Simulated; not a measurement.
# CuO (P1): notebook

One crystal, CuO, is run at these levels: LDA, PBE; tasks: relaxation of cell and atoms, single point.

Program: an electronic-structure code. These are calculated values, not measurements. Logs are shortened: lines on timing, memory, paths and dates and some standing lists are left out, and cuts for length are marked.

**1. The crystal as given**

The typed cell holds 2 atoms: a = 2.993 Å, b = 2.993 Å, c = 2.993 Å, α = 60.00°, β = 60.00°, γ = 60.00°.

The cell comes from a database or a generator and needn't be the stable form of this composition.

**2. Relaxation of cell and atoms, LDA**

The input, input.yaml:

```yaml
crystal:
  lattice:
    - [0.0, 2.11656, 2.11656]
    - [2.11656, 0.0, 2.11656]
    - [2.11656, 2.11656, 0.0]
  atoms:
    - { symbol: Cu, position: [0.02949772, 0.02810087, 0.90802599] }
    - { symbol: O, position: [0.47050228, 0.47189913, 0.59197401] }
hamiltonian:
  xc: lda
  pseudopotentials: { kind: paw }
kpoints:
  mp_grid: { grid: [11, 11, 11] }
scf:
  occupations: { method: fermi_dirac, width: 0.05 }
output:
  forces: true
  stress: true
  eigenvalues: true
relax:
  f_tol: 0.01
  max_steps: 40
  cell: { stress_tol: 0.05 }
```

Potentials or basis: built-in PAW.

The run is started by

```
$ dft run input.yaml --threads 2 --pin off --max-ram 5632MiB --backend cpu --events-out ev --progress --plain --runs-dir out
```

Log:

```text
Warning: RAYON_NUM_THREADS=2 ignored (pool sized by the plan → 2); use --threads N
Engine: dft, aarch64-unknown-linux-gnu
Pseudopotentials: kind: paw
Pseudopotential: Cu, paw, valence charge 19, recommended cutoff 420 eV (normal), Cu.paw
Pseudopotential: O, paw, valence charge 6, recommended cutoff 420 eV (normal), O.paw
Functional definition: SPW92
  exchange = slater_x
  correlation = pw_c
Crystal: 2 atoms, lattice volume = 18.964 Å³
Basis set: ecut = 420 eV, 339 PW (Γ)
Bands: 17, of which v1, the nominal top of the filled ones, is band 13 counted from 1 (12 counted from 0)
Symmetry: 1 space group operations
Space group: P1 (ITA 1), of the structure as read, at distance tolerance 2.7e-5 Å
k-points: 666 of 1331 (time reversal used)
Non-local potential: Cu, projectors of the file, l = 0: 3, l = 1: 2, l = 2: 3, l = 3: 1
Non-local potential: O, projectors of the file, l = 0: 2, l = 1: 2, l = 2: 1
PAW form: soft (Blöchl's): semilocal exchange-correlation on the pseudo side does not see the compensation charge
PAW frozen core: Cu, regenerated for the run's functional, and the local potential with it (the file was generated under x = pbe(κ = 0.804, μ = 0.2195149727645171), c = pbe(β = 0.06672455060314922))
PAW frozen core: O, regenerated for the run's functional, and the local potential with it (the file was generated under x = pbe(κ = 0.804, μ = 0.2195149727645171), c = pbe(β = 0.06672455060314922))
PAW one-centre angular grid: Cu, 590 points (default); XC on 64 Gauss nodes
PAW one-centre angular grid: O, 110 points (default); XC on 64 Gauss nodes
Initial density: superposition of atomic densities (neutral atoms: chi_scale 0, normalization atom), corrected by the library's trained network
Initial wavefunctions: pseudopotential atomic-orbital guess
Functional: x = slater, c = lda
SCF iter   1: F=—  HF=-7109.019903 eV  |F-HF|=—  |Δ(HF+E_count)|=         —  Δρ=2.43e-2  dr2=5.95e-2  ethr=1.77e-3  ⟨swp⟩=5.9  Hψ=50646  notcnv=0
preconditioner: auto → none  [metal: Δε(μ)=0.000 eV  Ē_g=14.758 eV  σ=0.050 eV  W_gap=0.00  n_scr=8 (ndim 8)  ℏωp=35.2 eV  f_vac=0.000  D(μ)=2.42/eV (n_scr^D=26)  sad-step TF]
SCF iter   2: F=—  HF=-7109.004580 eV  |F-HF|=—  |Δ(HF+E_count)|=   1.53e-2  Δρ=9.75e-3  dr2=1.44e-2  ethr=2.38e-4  ⟨swp⟩=2.0  Hψ=22491  notcnv=0
SCF iter   3: F=—  HF=-7109.000679 eV  |F-HF|=—  |Δ(HF+E_count)|=   3.90e-3  Δρ=2.67e-3  dr2=1.17e-3  ethr=5.76e-5  ⟨swp⟩=2.2  Hψ=15186  notcnv=0
SCF iter   4: F=—  HF=-7109.000342 eV  |F-HF|=—  |Δ(HF+E_count)|=   3.38e-4  Δρ=3.81e-4  dr2=1.69e-5  ethr=4.66e-6  ⟨swp⟩=1.9  Hψ=14383  notcnv=0
SCF iter   5: F=—  HF=-7109.000338 eV  |F-HF|=—  |Δ(HF+E_count)|=   4.07e-6  Δρ=4.28e-5  dr2=1.52e-7  ethr=6.76e-8  ⟨swp⟩=1.4  Hψ=13468  notcnv=0
SCF iter   6: F=-7109.000338 eV  HF=-7109.000338 eV  |F-HF|=1.01e-8  |Δ(HF+E_count)|=   3.62e-8  Δρ=1.10e-5  dr2=6.09e-9  ethr=4.00e-10  ⟨swp⟩=4.9  Hψ=48158  notcnv=0
SCF 1 converged in 6 iterations: F = -7109.000338 eV  dr2 = 6.09e-9
relax step   1: F+E_penalty+E_count = -7109.00033761 eV  Δ(F+E_penalty+E_count) = +0.000e0 eV  max|allowed force component| = 4.137e-1 eV/Å  Δτ_max = 0.0000 Å  P = +1.477 GPa  Ω = 18.964 Å³  (6 SCF iters, dr2 threshold 1.00e-7 eV, accepted)
Crystal: 2 atoms, lattice volume = 18.759 Å³
Initial density: handed on by an earlier stage of this run
Initial wavefunctions: those handed on with the density
iter 1 solved again at ethr=3.27e-6 eV; its pass at ethr=3.10e-3 eV (dr2=8.19e-4 eV) is discarded
SCF iter   1: F=—  HF=-7109.023870 eV  |F-HF|=—  |Δ(HF+E_count)|=         —  Δρ=3.86e-3  dr2=8.02e-4  ethr=3.27e-6  ⟨swp⟩=2.1  Hψ=73065  notcnv=0
preconditioner: auto → none  [metal: Δε(μ)=0.001 eV  Ē_g=14.913 eV  σ=0.050 eV  W_gap=0.01  n_scr=8 (ndim 8)  ℏωp=35.3 eV  f_vac=0.000  D(μ)=2.56/eV (n_scr^D=44)]
SCF iter   2: F=—  HF=-7109.023658 eV  |F-HF|=—  |Δ(HF+E_count)|=   2.12e-4  Δρ=1.56e-3  dr2=1.17e-4  ethr=3.21e-6  ⟨swp⟩=1.0  Hψ=11326  notcnv=0
SCF iter   3: F=—  HF=-7109.023640 eV  |F-HF|=—  |Δ(HF+E_count)|=   1.79e-5  Δρ=2.30e-4  dr2=1.51e-6  ethr=4.68e-7  ⟨swp⟩=1.7  Hψ=15423  notcnv=0
iter 4 did not close the SCF: its close was put off for the readings that it lacked (scf_convergence_deferred on its scf_iter line)
SCF iter   4: F=-7109.023640 eV  HF=-7109.023640 eV  |F-HF|=1.43e-7  |Δ(HF+E_count)|=   2.09e-8  Δρ=5.55e-5  dr2=1.92e-7  ethr=6.05e-9  ⟨swp⟩=2.3  Hψ=18434  notcnv=0
iter 5 did not close the SCF: its close was put off for the readings that it lacked (scf_convergence_deferred on its scf_iter line)
SCF iter   5: F=-7109.023640 eV  HF=-7109.023640 eV  |F-HF|=1.88e-8  |Δ(HF+E_count)|=   1.19e-8  Δρ=1.16e-5  dr2=1.04e-8  ethr=7.67e-10  ⟨swp⟩=2.3  Hψ=17586  notcnv=0
SCF iter   6: F=-7109.023640 eV  HF=-7109.023640 eV  |F-HF|=1.01e-10  |Δ(HF+E_count)|=   4.47e-9  Δρ=2.55e-6  dr2=3.03e-10  ethr=4.17e-11  ⟨swp⟩=1.9  Hψ=36892  notcnv=0
[... 99 lines left out ...]
SCF iter   4: F=—  HF=-7109.388814 eV  |F-HF|=—  |Δ(HF+E_count)|=   1.93e-8  Δρ=6.86e-6  dr2=4.06e-9  ethr=1.51e-10  ⟨swp⟩=2.1  Hψ=15214  notcnv=0
SCF iter   5: F=—  HF=-7109.388814 eV  |F-HF|=—  |Δ(HF+E_count)|=   1.59e-9  Δρ=7.90e-7  dr2=4.13e-11  ethr=1.63e-11  ⟨swp⟩=2.1  Hψ=18801  notcnv=0
SCF iter   6: F=-7109.388814 eV  HF=-7109.388814 eV  |F-HF|=0.00e0  |Δ(HF+E_count)|=  2.18e-11  Δρ=1.01e-7  dr2=9.46e-13  ethr=1.00e-12  ⟨swp⟩=5.0  Hψ=44214  notcnv=0
SCF 10 converged in 6 iterations: F = -7109.388814 eV  dr2 = 9.46e-13
relax step  10: F+E_penalty+E_count = -7109.38881428 eV  Δ(F+E_penalty+E_count) = +6.881e-3 eV  max|allowed force component| = 1.131e-5 eV/Å  Δτ_max = 0.0000 Å  P = -0.473 GPa  Ω = 17.571 Å³  stress off target by 4.83e-1 GPa  SCF on the basis re-selected at this cell (its energy is not comparable with the rows above)  (6 SCF iters)
basis re-selected at this cell: Δ(F+E_penalty+E_count) = +6.881e-3 eV, ΔP = -0.475 GPa vs the last step (what re-selecting the basis moved, of the pressure what is left beyond the Pulay correction that the steps carried, after the strain that the cell walked since its last selection, with what the two solves' SCF thresholds leave and, on support functions, any second-order correction that the steps lacked; it is no measure of the basis error at this ecutwfc). The dense FFT grid was sized anew with the basis: this SCF ran on 20×20×20 points, the steps before it on 24×24×24, so part of this shift can come from that change (see relax.cell in the input reference). This SCF's stress stands 4.83e-1 GPa from its target on what of the cell is left free (relax.cell.stress_tol is 5.00e-2 GPa) and its largest allowed force component is 1.13e-5 eV/Å (relax.f_tol is 1.00e-2 eV/Å): not within both, so this SCF does not close the relaxation
Crystal: 2 atoms, lattice volume = 17.536 Å³
iter 1 solved again at ethr=8.54e-8 eV; its pass at ethr=3.10e-3 eV (dr2=2.13e-5 eV) is discarded
SCF iter   1: F=—  HF=-7109.389122 eV  |F-HF|=—  |Δ(HF+E_count)|=         —  Δρ=3.98e-4  dr2=2.12e-5  ethr=8.54e-8  ⟨swp⟩=2.5  Hψ=60694  notcnv=0
preconditioner: auto → none  [metal: Δε(μ)=0.085 eV  Ē_g=15.317 eV  σ=0.050 eV  W_gap=0.40  n_scr=8 (ndim 8)  ℏωp=36.6 eV  f_vac=0.000  D(μ)=1.45/eV (n_scr^D=14)]
SCF iter   2: F=—  HF=-7109.389118 eV  |F-HF|=—  |Δ(HF+E_count)|=   3.67e-6  Δρ=1.34e-4  dr2=2.76e-6  ethr=8.47e-8  ⟨swp⟩=1.0  Hψ=11322  notcnv=0
iter 3 did not close the SCF: its close was put off for the readings that it lacked (scf_convergence_deferred on its scf_iter line)
SCF iter   3: F=-7109.389117 eV  HF=-7109.389118 eV  |F-HF|=7.30e-8  |Δ(HF+E_count)|=   5.99e-7  Δρ=2.25e-5  dr2=5.30e-8  ethr=1.10e-8  ⟨swp⟩=2.1  Hψ=16720  notcnv=0
iter 4 did not close the SCF: its close was put off for the readings that it lacked (scf_convergence_deferred on its scf_iter line)
SCF iter   4: F=-7109.389118 eV  HF=-7109.389118 eV  |F-HF|=1.70e-10  |Δ(HF+E_count)|=   1.04e-8  Δρ=6.90e-6  dr2=3.43e-9  ethr=2.12e-10  ⟨swp⟩=2.7  Hψ=18237  notcnv=0
iter 5 did not close the SCF: its close was put off for the readings that it lacked (scf_convergence_deferred on its scf_iter line)
SCF iter   5: F=-7109.389118 eV  HF=-7109.389118 eV  |F-HF|=1.94e-10  |Δ(HF+E_count)|=  7.61e-10  Δρ=8.87e-7  dr2=5.30e-11  ethr=1.37e-11  ⟨swp⟩=2.0  Hψ=15797  notcnv=0
SCF iter   6: F=-7109.389118 eV  HF=-7109.389118 eV  |F-HF|=3.64e-12  |Δ(HF+E_count)|=  3.64e-11  Δρ=7.96e-8  dr2=6.28e-13  ethr=1.00e-12  ⟨swp⟩=1.0  Hψ=31568  notcnv=0
SCF 11 converged in 6 iterations: F = -7109.389118 eV  dr2 = 6.28e-13
relax step  11: F+E_penalty+E_count = -7109.38911751 eV  Δ(F+E_penalty+E_count) = -3.032e-4 eV  max|allowed force component| = 2.514e-5 eV/Å  Δτ_max = 0.0000 Å  P = -0.003 GPa  Ω = 17.536 Å³  energy of the carried Pulay correction = +2.506e-4 eV  (6 SCF iters, dr2 threshold 2.00e-7 eV, accepted)
iter 1 solved again at ethr=2.79e-9 eV; its pass at ethr=3.10e-3 eV (dr2=6.97e-7 eV) is discarded
SCF iter   1: F=—  HF=-7109.388827 eV  |F-HF|=—  |Δ(HF+E_count)|=         —  Δρ=2.89e-5  dr2=2.36e-8  ethr=2.79e-9  ⟨swp⟩=3.6  Hψ=86435  notcnv=0
preconditioner: auto → none  [metal: Δε(μ)=0.085 eV  Ē_g=15.318 eV  σ=0.050 eV  W_gap=0.40  n_scr=8 (ndim 8)  ℏωp=36.6 eV  f_vac=0.000  D(μ)=1.45/eV (n_scr^D=14)]
SCF iter   2: F=—  HF=-7109.388827 eV  |F-HF|=—  |Δ(HF+E_count)|=   1.06e-8  Δρ=1.28e-5  dr2=3.50e-9  ethr=9.44e-11  ⟨swp⟩=2.0  Hψ=14907  notcnv=0
SCF iter   3: F=—  HF=-7109.388827 eV  |F-HF|=—  |Δ(HF+E_count)|=  5.57e-10  Δρ=1.68e-6  dr2=1.09e-10  ethr=1.40e-11  ⟨swp⟩=2.0  Hψ=15884  notcnv=0
SCF iter   4: F=—  HF=-7109.388827 eV  |F-HF|=—  |Δ(HF+E_count)|=  2.55e-11  Δρ=5.95e-7  dr2=2.70e-11  ethr=1.00e-12  ⟨swp⟩=2.3  Hψ=16673  notcnv=0
iter 5 did not close the SCF: its close was put off for the readings that it lacked (scf_convergence_deferred on its scf_iter line)
SCF iter   5: F=-7109.388827 eV  HF=-7109.388827 eV  |F-HF|=9.09e-13  |Δ(HF+E_count)|=  1.27e-11  Δρ=6.41e-8  dr2=2.29e-13  ethr=1.00e-12  ⟨swp⟩=1.0  Hψ=11322  notcnv=0
SCF iter   6: F=-7109.388827 eV  HF=-7109.388827 eV  |F-HF|=9.09e-13  |Δ(HF+E_count)|=    0.00e0  Δρ=8.73e-9  dr2=1.01e-14  ethr=1.00e-12  ⟨swp⟩=3.4  Hψ=40946  notcnv=0
SCF 12 converged in 6 iterations: F = -7109.388827 eV  dr2 = 1.01e-14
relax step  12: F+E_penalty+E_count = -7109.38882748 eV  Δ(F+E_penalty+E_count) = +2.900e-4 eV  max|allowed force component| = 2.514e-5 eV/Å  Δτ_max = 0.0000 Å  P = -0.016 GPa  Ω = 17.536 Å³  stress off target by 1.73e-2 GPa  SCF on the basis re-selected at this cell (its energy is not comparable with the rows above)  (6 SCF iters)
basis re-selected at this cell: Δ(F+E_penalty+E_count) = +2.900e-4 eV, ΔP = -0.013 GPa vs the last step (what re-selecting the basis moved, of the pressure what is left beyond the Pulay correction that the steps carried, after the strain that the cell walked since its last selection, with what the two solves' SCF thresholds leave and, on support functions, any second-order correction that the steps lacked; it is no measure of the basis error at this ecutwfc). This SCF's stress stands 1.73e-2 GPa from its target on what of the cell is left free (relax.cell.stress_tol is 5.00e-2 GPa) and its largest allowed force component is 2.51e-5 eV/Å (relax.f_tol is 1.00e-2 eV/Å): within both
SCF converged after 6 iterations
Free energy (F): -7109.388827 eV
Harris-Foulkes:  -7109.388827 eV  (|F-HF|=9.09e-13)
Internal energy: -7109.376555 eV  (E = F + TS)
E sigma→0 (E₀):  -7109.382691 eV
Entropy (-TS):   -0.012273 eV (-6.136 meV/atom)
Fermi energy:    14.386975 eV
--- Per-component energies (eV) ---
  E_band       = -365.300129
  E_kinetic    = 472.210667
  E_local      = -4446.759474  (includes V_loc(G=0)·N_el)
  E_nonlocal   = 448.988003
  E_hartree    = 1929.423995
  E_xc         = -160.721486
  E_vxc        = -207.635661  (∫ρ·V_xc dr)
  E_paw        = -1741.630709  (= ΣΔE_a)
  E_vpaw       = -490.954261  (= ΣTr[D̂ρ^β])
  E_aug_tail   = 0.002612  (compensation charges beyond the density's cutoff)
  E_ewald      = -3611.436745
  E_core_change = 0.546582  (= ΣΔE_core)
  E_smearing   = -0.012273  (= −TS)
  E_closure    = 0.000000  (closes the sum)
  Σ components = -7109.388827   (vs F -7109.388827, Δ=0.00e0)
--- Forces (eV/Å), atoms counted from 1 ---
  atom   1  Cu     0.00002434     0.00002514    -0.00001120
  atom   2  O     -0.00002434    -0.00002514     0.00001120
  max |Σ_I F_I| component: 8.01e-10 eV/Å
--- Stress (GPa, compression-positive) ---
       -0.015216      -0.000610       0.000484
       -0.000610      -0.015359       0.000447
        0.000484       0.000447      -0.017008
  P = ⅓ Tr σ = -0.0159 GPa (-0.159 kbar)
--- Band table (eV; the first three rows and the last of 666) ---
  k-point 0: bands = ["-97.0607", "-54.8823", "-54.8823", "-54.8823", "-5.6638", "11.6711", "11.6712", "11.6713", "11.7306", "11.7307", "11.7308", "11.9296", "11.9296", "16.1973", "32.6560", "33.4644", "33.4648"]
  k-point 1: bands = ["-97.0605", "-54.8842", "-54.8826", "-54.8826", "-5.5576", "10.7576", "10.9437", "10.9438", "11.7548", "11.7548", "12.0537", "12.7192", "12.7192", "16.8025", "30.5736", "33.0973", "33.0976"]
  k-point 2: bands = ["-97.0601", "-54.8893", "-54.8833", "-54.8833", "-5.2583", "9.3697", "10.1797", "10.1798", "11.9001", "11.9002", "12.2430", "13.5761", "13.5762", "18.0366", "28.1779", "31.8283", "31.8288"]
  k-point 665: bands = ["-97.0586", "-54.9054", "-54.8870", "-54.8860", "-4.0342", "6.2182", "8.8274", "8.9007", "12.3820", "12.4051", "12.8758", "14.8551", "15.1640", "20.6684", "24.4022", "27.6717", "28.5598"]
--- Relaxed structure (10 steps of the walk, 10 accepted, 2 SCFs on fresh bases) ---
  F+E_penalty+E_count = -7109.38882748 eV   max|allowed force component| = 2.514e-5 eV/Å   (the final SCF, on the basis selected at the relaxed cell)
  cell:  # Å, volume = 17.5358 Å³
    - [2.3603990858317773e-6, 2.0620224591796936, 2.0620734826718223]
    - [2.062017237256993, 3.1369157409192987e-6, 2.0620727061551674]
    - [2.0620402750712166, 2.062044720477262, -1.9900898482726488e-5]
  atoms:
    - { symbol: Cu, position: [1.7938340580599015e-7, 2.0692560369623175e-7, 0.999998954086995] }
    - { symbol: O, position: [0.49999982061659387, 0.499999793074396, 0.500001045913005] }
```

Wall time 2.8 min (2 threads of Arm Neoverse V1, shared host); peak memory 0.58 GiB.

Results:

* Free energy: -7109.3888 eV
* Relaxed volume: 8.77 Å³/atom
* Relaxed cell: a = 2.916 Å, b = 2.916 Å, c = 2.916 Å, α = 60.00°, β = 60.00°, γ = 60.00°
* Space group after relaxing (to 0.05 Å): Fm-3m (No. 225)
* Energy gained by relaxing: 194.2 meV/atom
* Ionic steps: 12
* Pressure after relaxing: 0.0 GPa
* Band gap on the k mesh: none (metal or under the smearing width)

The path:
| step | energy change (eV) | largest force (eV/Å) | volume (Å³) |
| --- | --- | --- | --- |
| 1 | 0.0000 | 0.5954 | 18.96 |
| 2 | -0.0233 | 0.7254 | 18.76 |
| 3 | -0.1159 | 1.0918 | 18.22 |
| 4 | -0.2075 | 0.9759 | 17.62 |
| 5 | -0.2674 | 0.9511 | 17.40 |
| 6 | -0.3855 | 0.1994 | 17.36 |
| 7 | -0.3909 | 0.0613 | 17.50 |
| 8 | -0.3954 | 0.0019 | 17.56 |
| 9 | -0.3954 | 0.0000 | 17.57 |
| 10 | -0.3885 | 0.0000 | 17.57 |
| 11 | -0.3888 | 0.0000 | 17.54 |
| 12 | -0.3885 | 0.0000 | 17.54 |

Final structure:
```
Cu O
1.0
     0.00000    2.06202    2.06207
     2.06202    0.00000    2.06207
     2.06204    2.06204   -0.00002
Cu O
1 1
Direct
  0.00000 0.00000 0.00000
  0.50000 0.50000 0.50000
```

Levels at points of the mesh, in eV from the Fermi level:
```
           k point  band 9  band 10  band 11  band 12  band 13  band 14  band 15  band 16  band 17
(0.00, 0.00, 0.00)   -2.66    -2.66    -2.66    -2.46    -2.46     1.81    18.27    19.08    19.08
```

Caveat: the plane-wave basis is chosen anew once the cell has moved, so the energies of steps on either side of that aren't comparable; the pressure holds a Pulay correction of +1.1 GPa for the finite cutoff; an odd number of electrons without spin polarisation forces a metal; a magnetic or distorted state may lie lower; the run has no spin polarisation; semilocal functionals often make such compounds metallic where correlation or magnetic order opens a gap, which also shifts bond lengths; the PAW data sets come from PBE, with cores solved anew for the run's functional, which leaves a small shift of forces and pressure. With open d or f shells a metallic result of LDA can be an artefact of self-interaction; +U or a hybrid may open a gap.

**3. Relaxation of cell and atoms, PBE**

input.yaml: that of step 2 with these lines changed.

```diff
@@ -9,3 +9,3 @@
 hamiltonian:
-  xc: lda
+  xc: pbe
   pseudopotentials: { kind: paw }
```

Potentials or basis: built-in PAW.

The run is started by

```
$ dft run input.yaml --threads 2 --pin off --max-ram 5632MiB --backend cpu --events-out ev --progress --plain --runs-dir out
```

Wall time 2.4 min (2 threads of Arm Neoverse V1, shared host); peak memory 0.56 GiB.

It converged, with:

- Free energy: -7190.9311 eV
- Relaxed volume: 9.56 Å³/atom
- Relaxed cell: a = 3.001 Å, b = 3.001 Å, c = 3.002 Å, α = 59.99°, β = 60.00°, γ = 60.01°
- Space group after relaxing (to 0.05 Å): Fm-3m (No. 225)
- Energy gained by relaxing: 201.2 meV/atom
- Ionic steps: 10
- Pressure after relaxing: 0.0 GPa
- Band gap on the k mesh: none (metal or under the smearing width)

The path:
| step | energy change (eV) | largest force (eV/Å) | volume (Å³) |
| --- | --- | --- | --- |
| 1 | 0.0000 | 0.9306 | 18.96 |
| 2 | -0.0713 | 0.6511 | 19.75 |
| 3 | -0.1131 | 0.5778 | 20.34 |
| 4 | -0.2728 | 0.3829 | 20.51 |
| 5 | -0.3779 | 0.1101 | 19.74 |
| 6 | -0.4014 | 0.0037 | 19.07 |
| 7 | -0.4015 | 0.0006 | 19.11 |
| 8 | -0.4024 | 0.0006 | 19.11 |
| 9 | -0.4023 | 0.0001 | 19.12 |
| 10 | -0.4024 | 0.0001 | 19.12 |

Final structure:
```
Cu O
1.0
     0.00000    2.12234    2.12192
     2.12283    0.00000    2.12192
     2.12282    2.12234    0.00000
Cu O
1 1
Direct
  0.00000 0.00000 0.00000
  0.50000 0.50000 0.50000
```

Levels at points of the mesh, in eV from the Fermi level:
| k point | band 10 | band 11 | band 12 | band 13 | band 14 | band 15 | band 16 | band 17 |
| --- | --- | --- | --- | --- | --- | --- | --- | --- |
| (0.00, 0.00, 0.00) | -2.33 | -2.33 | -2.14 | -2.14 | 1.37 | 18.15 | 18.63 | 18.63 |

Caveat: the plane-wave basis is chosen anew once the cell has moved, so the energies of steps on either side of that aren't comparable; the pressure holds a Pulay correction of +0.8 GPa for the finite cutoff; an odd number of electrons without spin polarisation forces a metal; a magnetic or distorted state may lie lower; the run has no spin polarisation; semilocal functionals often make such compounds metallic where correlation or magnetic order opens a gap, which also shifts bond lengths.

(Continued in part 2 of 2.)
